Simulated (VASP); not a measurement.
# HgS: relaxation with set parts of the cell free, by free to move

HgS, P1 (no. 1), 8 atoms in the cell. PBE, constrained relaxation; PAW potentials Hg, S (PBE set).

| Free to move | Volume (Å³/atom) | Pressure in a fresh run at the final cell (GPa) | Pressure printed at the end of the relaxation (GPa) | Ionic steps, all stages | Electronic steps, all stages |
|---|---|---|---|---|---|
| atoms | 25.453 | 3.17 | 3.20 | 9 | 83 |
| atoms, shape and volume | 26.896 | -0.03 | -0.03 | 34 | 227 |
| atoms and shape at fixed volume | 25.453 | 3.17 | 3.17 | 14 | 114 |
| shape alone | 25.453 | 3.26 | 3.30 | 13 | 94 |
| shape and volume | 26.924 | 0.00 | 0.01 | 14 | 116 |
| volume alone | 26.939 | 0.00 | 0.00 | 7 | 76 |
| atoms and volume | 26.856 | 0.05 | 0.05 | 27 | 183 |
| atoms and the z components of the lattice | 26.614 | 0.72 | 0.48 | 21 | 147 |
| atoms and the x and y components of the lattice | 26.807 | 0.13 | 0.12 | 18 | 137 |
| atoms and the y and z components of the lattice | 26.773 | 0.16 | 0.16 | 27 | 179 |

Limits: the start was distorted on purpose (random strain, atoms moved at random), so the space group given is the start's and not the crystal's.

## Input of the first row

INCAR.step1:
```
PREC = Accurate
ENCUT = 350
EDIFF = 1E-6
ISMEAR = 0
SIGMA = 0.05
LREAL = F
LASPH = T
NELM = 100
ALGO = Normal
LWAVE = F
LCHARG = F
IBRION = 2
NSW = 80
ISIF = 2
EDIFFG = -0.01
POTIM = 0.5
ISYM = 0
KPAR = 4
```

INCAR.step3, as INCAR.step1 but for:
```
- IBRION = 2
- NSW = 80
- EDIFFG = -0.01
- POTIM = 0.5
+ NSW = 0
```

KPOINTS:
```
k-points
0
Gamma
  3 3 3
```

POSCAR.step1:
```
HgS
1.0
    5.8719230000     -0.0140890000     -0.0060420000
   -0.0140890000      5.9046790000      0.0300630000
   -0.0060420000      0.0300630000      5.8730340000
Hg S
4 4
Direct
    0.0050910000      0.0032780000      0.0007060000
   -0.0079220000      0.5039390000      0.5016210000
    0.4981250000      0.0013800000      0.5009750000
    0.5046850000      0.4970180000      0.0024130000
    0.2465510000      0.2455070000      0.2442920000
    0.2570900000      0.7471070000      0.7457890000
    0.7461920000      0.2447630000      0.7481620000
    0.7501880000      0.7570070000      0.2560440000
```

POSCAR.step3:
```
HgS
1.0
    5.8719230000     -0.0140890000     -0.0060420000
   -0.0140890000      5.9046790000      0.0300630000
   -0.0060420000      0.0300630000      5.8730340000
Hg S
4 4
Direct
    0.0059370862      0.9980150631      0.9961579900
    0.9969477325      0.5012683226      0.5002938925
    0.4969889139      0.0013931040      0.4984547919
    0.5058354596      0.4981848135      0.0025798197
    0.2461080592      0.2524404481      0.2504733899
    0.2509507144      0.7467024446      0.7506213429
    0.7483359405      0.2481901484      0.7508496972
    0.7488960937      0.7538046557      0.2505710759
```

Commands (each step's output is kept before the next begins):
```
cat potpaw_PBE.64/Hg/POTCAR potpaw_PBE.64/S/POTCAR > POTCAR
cp INCAR.step1 INCAR
cp POSCAR.step1 POSCAR
mpirun -np 4 vasp_std > vasp.out
cp CONTCAR POSCAR
mpirun -np 4 vasp_std > vasp.out
cp CONTCAR POSCAR
cp INCAR.step3 INCAR
cp POSCAR.step3 POSCAR
mpirun -np 4 vasp_std > vasp.out
```

Changes of the last row against the first:
```
(steps 1 and 2)
- ISIF = 2
+ ISIF = 3
+ LATTICE_CONSTRAINTS = .FALSE. .TRUE. .TRUE.
```

VASP 6.6.1 took 64 s on 4 cores (Intel Xeon 6975P-C (Granite Rapids)), a shared host.
